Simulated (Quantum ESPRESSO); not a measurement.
# ZrBrN (Pmmn) in Quantum ESPRESSO: a series of runs

One crystal, ZrBrN, is run at these levels: PBEsol; tasks: single point, equation of state, band structure.

Program: Quantum ESPRESSO 7.5. These are calculated values, not measurements. Logs are shortened: lines on timing, memory, paths and dates and some standing lists are left out, and cuts for length are marked.

## (1) Starting point

The structure is orthorhombic, space group Pmmn (No. 59). The conventional cell has a = 3.620 Å, b = 4.119 Å, c = 9.022 Å, α = 90.00°, β = 90.00°, γ = 90.00°. Around Zr (site symmetry mm2) lie 4 N at 2.15 Å. Br (site symmetry mm2) has 2 Zr at 2.77 Å as nearest neighbours. N (site symmetry mm2) is surrounded by 4 Zr at 2.15 Å.

The cell is a database's computed one.

## (2) Single point, PBEsol, 21.08 Å³/atom

The input, pw.in:

```
&CONTROL
  calculation = 'scf'
  prefix = 'pwscf'
  outdir = './tmp'
  pseudo_dir = './pseudo'
  tstress = .true.
  disk_io = 'nowf'
/
&SYSTEM
  ibrav = 0
  nat = 6
  ntyp = 3
  ecutwfc = 45
  ecutrho = 360
  nbnd = 33
  occupations = 'smearing'
  smearing = 'fd'
  degauss = 0.00367493
/
&ELECTRONS
  conv_thr = 1.2d-09
  electron_maxstep = 120
  mixing_beta = 0.5
/
ATOMIC_SPECIES
Zr    91.2240 zr_pbesol_v1.uspp.F.UPF
Br    79.9040 br_pbesol_v1.4.uspp.F.UPF
N     14.0070 n_pbesol_v1.2.uspp.F.UPF
CELL_PARAMETERS angstrom
   3.5458448465    0.0000000000    0.0000000000
   0.0000000000    4.0352008879    0.0000000000
   0.0000000000    0.0000000000    8.8382048845
ATOMIC_POSITIONS crystal
Zr     0.5000000000    0.0000000000    0.9019942000
Zr     0.0000000000    0.5000000000    0.0980058000
Br     0.5000000000    0.5000000000    0.3298596800
Br     0.0000000000    0.0000000000    0.6701403200
N      0.5000000000    0.5000000000    0.9694877900
N      0.0000000000    0.0000000000    0.0305122100
K_POINTS automatic
7 7 3 0 0 0
```

Potentials or basis: GBRV 1.5 PBEsol.

Run with:

```
$ OMP_NUM_THREADS=1 mpirun -n 2 pw.x -nk 2 -in pw.in > pw.out
```

pw.out:

```text
This program is part of the open-source Quantum ESPRESSO suite
     for quantum simulation of materials; please cite
         "P. Giannozzi et al., J. Phys.:Condens. Matter 21 395502 (2009);
         "P. Giannozzi et al., J. Phys.:Condens. Matter 29 465901 (2017);
         "P. Giannozzi et al., J. Chem. Phys. 152 154105 (2020);
     in publications or presentations arising from this work. More details at

     Message from routine setup:
     using ibrav=0 with symmetry is DISCOURAGED, use correct ibrav instead

     K-points division:     npool     =       2
     Subspace diagonalization in iterative solution of the eigenvalue problem:
     a serial algorithm will be used

     G-vector sticks info
     --------------------
     sticks:   dense  smooth     PW     G-vecs:    dense   smooth      PW
     Sum        1463     733    211                98455    34883    5537

     Using Slab Decomposition

     bravais-lattice index     =            0
     lattice parameter (alat)  =       6.7007  a.u.
     unit-cell volume          =     853.3861 (a.u.)^3
     number of atoms/cell      =            6
     number of atomic types    =            3
     number of electrons       =        48.00
     number of Kohn-Sham states=           33
     kinetic-energy cutoff     =      45.0000  Ry
     charge density cutoff     =     360.0000  Ry
     scf convergence threshold =      1.2E-09
     mixing beta               =       0.5000
     number of iterations used =            8  plain     mixing
     Exchange-correlation= SLA  PW   PSX  PSC
                           (   1   4  10   8   0   0   0)

     celldm(1)=   6.700676  celldm(2)=   0.000000  celldm(3)=   0.000000
     celldm(4)=   0.000000  celldm(5)=   0.000000  celldm(6)=   0.000000

     crystal axes: (cart. coord. in units of alat)
               a(1) = (   1.000000   0.000000   0.000000 )
               a(2) = (   0.000000   1.138008   0.000000 )
               a(3) = (   0.000000   0.000000   2.492553 )

     reciprocal axes: (cart. coord. in units 2 pi/alat)
               b(1) = (  1.000000  0.000000  0.000000 )
               b(2) = (  0.000000  0.878728  0.000000 )
               b(3) = (  0.000000  0.000000  0.401195 )

     PseudoPot. # 1 for Zr read from file:
     zr_pbesol_v1.uspp.F.UPF
     Pseudo is Ultrasoft + core correction, Zval = 12.0
     Generated by new atomic code, or converted to UPF format
     Using radial grid of  887 points,  6 beta functions with:
                l(1) =   0
                l(2) =   0
                l(3) =   1
                l(4) =   1
                l(5) =   2
                l(6) =   2
     Q(r) pseudized with  6 coefficients,  rinner =    1.200   1.200   1.200
                                                       1.200   1.200

     PseudoPot. # 2 for Br read from file:
     br_pbesol_v1.4.uspp.F.UPF
     Pseudo is Ultrasoft + core correction, Zval =  7.0
     Generated by new atomic code, or converted to UPF format
     Using radial grid of  879 points,  6 beta functions with:
                l(1) =   0
                l(2) =   0
                l(3) =   1
                l(4) =   1
                l(5) =   2
                l(6) =   2
     Q(r) pseudized with  8 coefficients,  rinner =    1.200   1.200   1.200
                                                       1.200   1.200

     PseudoPot. # 3 for N  read from file:
     n_pbesol_v1.2.uspp.F.UPF
     Pseudo is Ultrasoft + core correction, Zval =  5.0
     Generated by new atomic code, or converted to UPF format
     Using radial grid of  729 points,  4 beta functions with:
                l(1) =   0
                l(2) =   0
                l(3) =   1
                l(4) =   1
     Q(r) pseudized with  8 coefficients,  rinner =    0.900   0.900   0.900

     atomic species   valence    mass     pseudopotential
     Zr               12.00    91.22400     Zr( 1.00)
     Br                7.00    79.90400     Br( 1.00)
     N                 5.00    14.00700     N ( 1.00)

      8 Sym. Ops., with inversion, found ( 4 have fractional translation)

   Cartesian axes

     site n.     atom                  positions (alat units)
         1        Zr     tau(   1) = (   0.5000000   0.0000000   2.2482680  )
         2        Zr     tau(   2) = (   0.0000000   0.5690042   0.2442846  )
         3        Br     tau(   3) = (   0.5000000   0.5690042   0.8221926  )
         4        Br     tau(   4) = (   0.0000000   0.0000000   1.6703600  )
         5        N      tau(   5) = (   0.5000000   0.5690042   2.4164993  )
         6        N      tau(   6) = (   0.0000000   0.0000000   0.0760533  )

     number of k points=    32  Fermi-Dirac smearing, width (Ry)=  0.0037
                       cart. coord. in units 2pi/alat
        k(    1) = (   0.0000000   0.0000000   0.0000000), wk =   0.0136054
        k(    2) = (   0.0000000   0.0000000   0.1337317), wk =   0.0272109
        k(    3) = (   0.0000000   0.1255326   0.0000000), wk =   0.0272109
        k(    4) = (   0.0000000   0.1255326   0.1337317), wk =   0.0544218
        k(    5) = (   0.0000000   0.2510652   0.0000000), wk =   0.0272109
        k(    6) = (   0.0000000   0.2510652   0.1337317), wk =   0.0544218
[... 24 lines left out ...]
        k(   31) = (   0.4285714   0.3765978   0.0000000), wk =   0.0544218
        k(   32) = (   0.4285714   0.3765978   0.1337317), wk =   0.1088435

     Dense  grid:    98455 G-vectors     FFT dimensions: (  48,  48, 108)

     Smooth grid:    34883 G-vectors     FFT dimensions: (  30,  36,  72)

     Initial potential from superposition of free atoms

     starting charge      47.9960, renormalised to      48.0000

     negative rho (up, down):  1.204E-01 0.000E+00
     Starting wfcs are   42 randomized atomic wfcs

     Self-consistent Calculation

     iteration #  1     ecut=    45.00 Ry     beta= 0.50
     Davidson diagonalization with overlap
     ethr =  1.00E-02,  avg # of iterations =  2.0

     negative rho (up, down):  1.239E-01 0.000E+00

     total energy              =    -319.28788952 Ry
     estimated scf accuracy    <       2.18387561 Ry

     iteration #  2     ecut=    45.00 Ry     beta= 0.50
     Davidson diagonalization with overlap
     ethr =  4.55E-03,  avg # of iterations =  3.3

     negative rho (up, down):  1.239E-01 0.000E+00

     total energy              =    -319.84035184 Ry
     estimated scf accuracy    <       1.98734652 Ry

     iteration #  3     ecut=    45.00 Ry     beta= 0.50
     Davidson diagonalization with overlap
     ethr =  4.14E-03,  avg # of iterations =  2.0

     negative rho (up, down):  1.250E-01 0.000E+00

     total energy              =    -320.18585008 Ry
     estimated scf accuracy    <       0.02640865 Ry

     iteration #  4     ecut=    45.00 Ry     beta= 0.50
     Davidson diagonalization with overlap
     ethr =  5.50E-05,  avg # of iterations =  9.1

     negative rho (up, down):  1.268E-01 0.000E+00

     total energy              =    -320.21419684 Ry
     estimated scf accuracy    <       0.01852877 Ry

     iteration #  5     ecut=    45.00 Ry     beta= 0.50
     Davidson diagonalization with overlap
     ethr =  3.86E-05,  avg # of iterations =  2.7

     negative rho (up, down):  1.266E-01 0.000E+00

     total energy              =    -320.21785775 Ry
     estimated scf accuracy    <       0.00119777 Ry

     iteration #  6     ecut=    45.00 Ry     beta= 0.50
     Davidson diagonalization with overlap
     c_bands:  2 eigenvalues not converged
     c_bands:  1 eigenvalues not converged
     ethr =  2.50E-06,  avg # of iterations = 10.2

     negative rho (up, down):  1.267E-01 0.000E+00

     total energy              =    -320.21811164 Ry
     estimated scf accuracy    <       0.00018688 Ry

     iteration #  7     ecut=    45.00 Ry     beta= 0.50
     Davidson diagonalization with overlap
     ethr =  3.89E-07,  avg # of iterations =  4.5

     negative rho (up, down):  1.267E-01 0.000E+00

     total energy              =    -320.21819529 Ry
     estimated scf accuracy    <       0.00003180 Ry

     iteration #  8     ecut=    45.00 Ry     beta= 0.50
     Davidson diagonalization with overlap
     ethr =  6.62E-08,  avg # of iterations =  2.3

     negative rho (up, down):  1.267E-01 0.000E+00

     total energy              =    -320.21820067 Ry
     estimated scf accuracy    <       0.00000213 Ry

     iteration #  9     ecut=    45.00 Ry     beta= 0.50
     Davidson diagonalization with overlap
     ethr =  4.44E-09,  avg # of iterations =  5.7

     negative rho (up, down):  1.267E-01 0.000E+00
[... 17 lines left out ...]
     negative rho (up, down):  1.267E-01 0.000E+00

     total energy              =    -320.21820273 Ry
     estimated scf accuracy    <       0.00000002 Ry

     iteration # 12     ecut=    45.00 Ry     beta= 0.50
     Davidson diagonalization with overlap
     ethr =  4.25E-11,  avg # of iterations =  2.1

     negative rho (up, down):  1.267E-01 0.000E+00

     total energy              =    -320.21820273 Ry
     estimated scf accuracy    <          2.3E-09 Ry

     iteration # 13     ecut=    45.00 Ry     beta= 0.50
     Davidson diagonalization with overlap
     ethr =  4.73E-12,  avg # of iterations =  4.7

     negative rho (up, down):  1.267E-01 0.000E+00

     End of self-consistent calculation

          k = 0.0000 0.0000 0.0000 (  4325 PWs)   bands (ev):

   -41.4717 -41.3470 -19.8872 -19.8227 -19.6418 -19.4924 -19.3655 -19.3192
    -7.9272  -7.5937  -6.6670  -6.4623   1.9321   2.7042   2.8108   2.9041
     4.2098   4.2182   4.9806   5.0250   5.0484   5.4367   6.1116   6.5635
     8.3223   9.9068   9.9950  11.1132  11.2250  11.2377  12.1502  12.6521
    13.2989

          k = 0.0000 0.0000 0.1337 (  4342 PWs)   bands (ev):

   -41.4717 -41.3470 -19.8872 -19.8227 -19.6418 -19.4924 -19.3655 -19.3192
    -7.8582  -7.6877  -6.6348  -6.4680   1.8301   2.8155   2.9055   2.9164
     4.1771   4.1936   4.8367   4.8684   5.2219   5.5456   6.0253   6.5317
     8.3224   9.9053   9.9768  11.1129  11.1451  11.8668  12.2481  12.7254
    13.4138

          k = 0.0000 0.1255 0.0000 (  4336 PWs)   bands (ev):

   -41.4648 -41.3524 -19.9110 -19.8777 -19.6248 -19.4607 -19.3724 -19.3341
    -7.8732  -7.5837  -6.5336  -6.3165   1.8443   2.6748   2.8051   3.0166
     4.0195   4.1055   4.7218   4.9036   5.0255   5.4489   5.9229   6.3366
     8.8702   9.8386  10.1166  10.6001  11.1014  11.6689  11.7356  12.8308
    13.4707

          k = 0.0000 0.1255 0.1337 (  4335 PWs)   bands (ev):

   -41.4648 -41.3524 -19.9110 -19.8777 -19.6248 -19.4607 -19.3724 -19.3341
    -7.8101  -7.6648  -6.5090  -6.3218   1.7866   2.8091   2.8341   2.9900
     3.9983   4.1080   4.4433   4.9619   5.1600   5.5434   5.8443   6.3235
     8.8649   9.8218  10.1234  10.5000  11.1051  11.7226  12.3270  12.9652
    13.5551
[... 203 lines left out ...]
   -41.3979 -41.3805 -20.0858 -20.0827 -19.6602 -19.5875 -19.4101 -19.3918
    -7.3292  -7.2996  -5.8167  -5.7438   2.1186   2.2306   3.0210   3.0815
     3.4678   3.6070   3.8899   4.3421   4.9482   5.0226   5.6504   5.9560
     9.7114   9.7276  10.0249  10.1741  11.0928  11.1762  12.1704  12.4841
    13.8097

          k = 0.4286 0.3766 0.0000 (  4344 PWs)   bands (ev):

   -41.3910 -41.3848 -20.1361 -20.1352 -19.6346 -19.6057 -19.4015 -19.3916
    -7.2824  -7.2757  -5.4745  -5.4447   1.7962   1.8471   3.1439   3.1563
     3.6760   3.8602   3.8806   4.2896   4.7438   4.7855   5.1830   5.2122
     9.4671   9.6727   9.8276  10.0759  11.6953  11.7928  12.1096  12.2980
    13.8956

          k = 0.4286 0.3766 0.1337 (  4360 PWs)   bands (ev):

   -41.3910 -41.3848 -20.1361 -20.1352 -19.6346 -19.6057 -19.4015 -19.3916
    -7.2843  -7.2738  -5.4743  -5.4448   1.8119   1.8560   3.1232   3.1320
     3.6810   3.7746   3.9390   4.2853   4.6970   4.8575   5.1642   5.2495
     9.5317   9.7052   9.8890  10.0804  11.5565  11.5923  12.2438  12.3509
    13.9447

     the Fermi energy is     7.4344 ev

!    total energy              =    -320.21820273 Ry
     estimated scf accuracy    <          7.6E-11 Ry
     smearing contrib. (-TS)   =      -0.00000000 Ry
     internal energy E=F+TS    =    -320.21820273 Ry

     The total energy is F=E-TS. E is the sum of the following terms:
     one-electron contribution =    -240.02681561 Ry
     hartree contribution      =     137.56769197 Ry
     xc contribution           =     -85.66441378 Ry
     ewald contribution        =    -132.09466531 Ry

     convergence has been achieved in  13 iterations

     Computing stress (Cartesian axis) and pressure

     negative rho (up, down):  1.267E-01 0.000E+00
          total   stress  (Ry/bohr**3)                   (kbar)     P=       46.28
   0.00034634   0.00000000   0.00000000           50.95        0.00        0.00
   0.00000000   0.00032902   0.00000000            0.00       48.40        0.00
   0.00000000   0.00000000   0.00026848            0.00        0.00       39.50

=------------------------------------------------------------------------------=
   JOB DONE.
=------------------------------------------------------------------------------=
```

It took 67 s on 2 MPI ranks of AMD EPYC 7R43 (Zen 3), shared host; peak memory 0.62 GiB.

Results:

* Free energy: -4356.7906 eV
* Pressure: 4.6 GPa
* Band gap on the k mesh: 1.76 eV, direct

Caveat: an odd mesh through Γ misses points on the zone boundary, where band edges often lie; this functional lacks dispersion, which binds the layers, so the pressure and a relaxed spacing across them are unreliable.

## (3) Single point, PBEsol, 21.52 Å³/atom

Edit pw.in of step 2 so:

```diff
@@ -29,5 +29,5 @@
 CELL_PARAMETERS angstrom
-   3.5458448465    0.0000000000    0.0000000000
-   0.0000000000    4.0352008879    0.0000000000
-   0.0000000000    0.0000000000    8.8382048845
+   3.5708164076    0.0000000000    0.0000000000
+   0.0000000000    4.0636187318    0.0000000000
+   0.0000000000    0.0000000000    8.9004478147
 ATOMIC_POSITIONS crystal
```

Potentials or basis: GBRV 1.5 PBEsol.

Run with:

```
$ OMP_NUM_THREADS=1 mpirun -n 2 pw.x -nk 2 -in pw.in > pw.out
```

Wall time 68 s (2 MPI ranks of AMD EPYC 7R43 (Zen 3), shared host); peak memory 0.62 GiB.

Results (log left out):

```
Free energy            : -4356.8472 eV
Pressure               : 2.1 GPa
Band gap on the k mesh : 1.76 eV, direct
```

Caveat: an odd mesh through Γ misses points on the zone boundary, where band edges often lie; this functional lacks dispersion, which binds the layers, so the pressure and a relaxed spacing across them are unreliable.

## (4) Single point, PBEsol, 21.97 Å³/atom

Edit pw.in of step 3 so:

```diff
@@ -29,5 +29,5 @@
 CELL_PARAMETERS angstrom
-   3.5708164076    0.0000000000    0.0000000000
-   0.0000000000    4.0636187318    0.0000000000
-   0.0000000000    0.0000000000    8.9004478147
+   3.5954435059    0.0000000000    0.0000000000
+   0.0000000000    4.0916445742    0.0000000000
+   0.0000000000    0.0000000000    8.9618321532
 ATOMIC_POSITIONS crystal
```

Run with:

```
$ OMP_NUM_THREADS=1 mpirun -n 2 pw.x -nk 2 -in pw.in > pw.out
```

It took 71 s on 2 MPI ranks of AMD EPYC 7R43 (Zen 3), shared host; peak memory 0.62 GiB.

The run converged. Its results:

```
Free energy            : -4356.8636 eV
Pressure               : -0.2 GPa
Band gap on the k mesh : 1.75 eV, direct
```

Caveat: an odd mesh through Γ misses points on the zone boundary, where band edges often lie; this functional lacks dispersion, which binds the layers, so the pressure and a relaxed spacing across them are unreliable.

## (5) Single point, PBEsol, 22.42 Å³/atom

Edit pw.in of step 4 so:

```diff
@@ -29,5 +29,5 @@
 CELL_PARAMETERS angstrom
-   3.5954435059    0.0000000000    0.0000000000
-   0.0000000000    4.0916445742    0.0000000000
-   0.0000000000    0.0000000000    8.9618321532
+   3.6197377800    0.0000000000    0.0000000000
+   0.0000000000    4.1192916600    0.0000000000
+   0.0000000000    0.0000000000    9.0223869100
 ATOMIC_POSITIONS crystal
```

Run with:

```
$ OMP_NUM_THREADS=1 mpirun -n 2 pw.x -nk 2 -in pw.in > pw.out
```

Wall time 74 s (2 MPI ranks of AMD EPYC 7R43 (Zen 3), shared host); peak memory 0.64 GiB.

Results (log left out):

```
Free energy            : -4356.8438 eV
Pressure               : -2.2 GPa
Band gap on the k mesh : 1.75 eV, direct
```

Caveat: an odd mesh through Γ misses points on the zone boundary, where band edges often lie; this functional lacks dispersion, which binds the layers, so the pressure and a relaxed spacing across them are unreliable.

## (6) Single point, PBEsol, 22.87 Å³/atom

Edit pw.in of step 5 so:

```diff
@@ -29,5 +29,5 @@
 CELL_PARAMETERS angstrom
-   3.6197377800    0.0000000000    0.0000000000
-   0.0000000000    4.1192916600    0.0000000000
-   0.0000000000    0.0000000000    9.0223869100
+   3.6437102520    0.0000000000    0.0000000000
+   0.0000000000    4.1465725323    0.0000000000
+   0.0000000000    0.0000000000    9.0821395580
 ATOMIC_POSITIONS crystal
```

Potentials or basis: GBRV 1.5 PBEsol.

Run with:

```
$ OMP_NUM_THREADS=1 mpirun -n 2 pw.x -nk 2 -in pw.in > pw.out
```

Run time: 68 s. Hardware: 2 MPI ranks of AMD EPYC 7R43 (Zen 3), shared host; peak memory 0.64 GiB.

It converged, with:

* Free energy: -4356.7914 eV
* Pressure: -4.0 GPa
* Band gap on the k mesh: 1.74 eV, direct

Caveat: an odd mesh through Γ misses points on the zone boundary, where band edges often lie; this functional lacks dispersion, which binds the layers, so the pressure and a relaxed spacing across them are unreliable.

## (7) Single point, PBEsol, 23.32 Å³/atom

Edit pw.in of step 6 so:

```diff
@@ -29,5 +29,5 @@
 CELL_PARAMETERS angstrom
-   3.6437102520    0.0000000000    0.0000000000
-   0.0000000000    4.1465725323    0.0000000000
-   0.0000000000    0.0000000000    9.0821395580
+   3.6673713712    0.0000000000    0.0000000000
+   0.0000000000    4.1734990824    0.0000000000
+   0.0000000000    0.0000000000    9.1411161428
 ATOMIC_POSITIONS crystal
```

Run with:

```
$ OMP_NUM_THREADS=1 mpirun -n 2 pw.x -nk 2 -in pw.in > pw.out
```

Wall time 68 s (2 MPI ranks of AMD EPYC 7R43 (Zen 3), shared host); peak memory 0.66 GiB.

Results (log left out):

- Free energy: -4356.7097 eV
- Pressure: -5.7 GPa
- Band gap on the k mesh: 1.73 eV, direct

Caveat: an odd mesh through Γ misses points on the zone boundary, where band edges often lie; this functional lacks dispersion, which binds the layers, so the pressure and a relaxed spacing across them are unreliable.

## (8) Single point, PBEsol, 23.77 Å³/atom

Edit pw.in of step 7 so:

```diff
@@ -29,5 +29,5 @@
 CELL_PARAMETERS angstrom
-   3.6673713712    0.0000000000    0.0000000000
-   0.0000000000    4.1734990824    0.0000000000
-   0.0000000000    0.0000000000    9.1411161428
+   3.6907310543    0.0000000000    0.0000000000
+   0.0000000000    4.2000825958    0.0000000000
+   0.0000000000    0.0000000000    9.1993413823
 ATOMIC_POSITIONS crystal
```

Run with:

```
$ OMP_NUM_THREADS=1 mpirun -n 2 pw.x -nk 2 -in pw.in > pw.out
```

Wall time 75 s (2 MPI ranks of AMD EPYC 7R43 (Zen 3), shared host); peak memory 0.66 GiB.

Results (log left out):

* Free energy: -4356.6015 eV
* Pressure: -7.2 GPa
* Band gap on the k mesh: 1.73 eV, direct

Caveat: an odd mesh through Γ misses points on the zone boundary, where band edges often lie; this functional lacks dispersion, which binds the layers, so the pressure and a relaxed spacing across them are unreliable.

## (9) Equation of state, PBEsol

Potentials or basis: GBRV 1.5 PBEsol.

No new run: the results of the series are fitted here.

Results:

- Equilibrium volume: 21.94 Å³/atom
- Bulk modulus at fixed shape and positions: 106 GPa
- Pressure derivative of the bulk modulus: 4.1

Energy against volume, from the lowest point:
```csv
volume (Å³/atom),energy (meV/atom)
21.076,12.17
21.525,2.73
21.973,0.00
22.422,3.30
22.870,12.03
23.319,25.65
23.767,43.68
```

Caveat: the cell was scaled at fixed shape and fractional positions, which overstates the stiffness of a crystal with free parameters, most of all of layers and chains; this functional lacks dispersion, which binds the layers, so the pressure and a relaxed spacing across them are unreliable.

(Continued in part 2 of 2.)
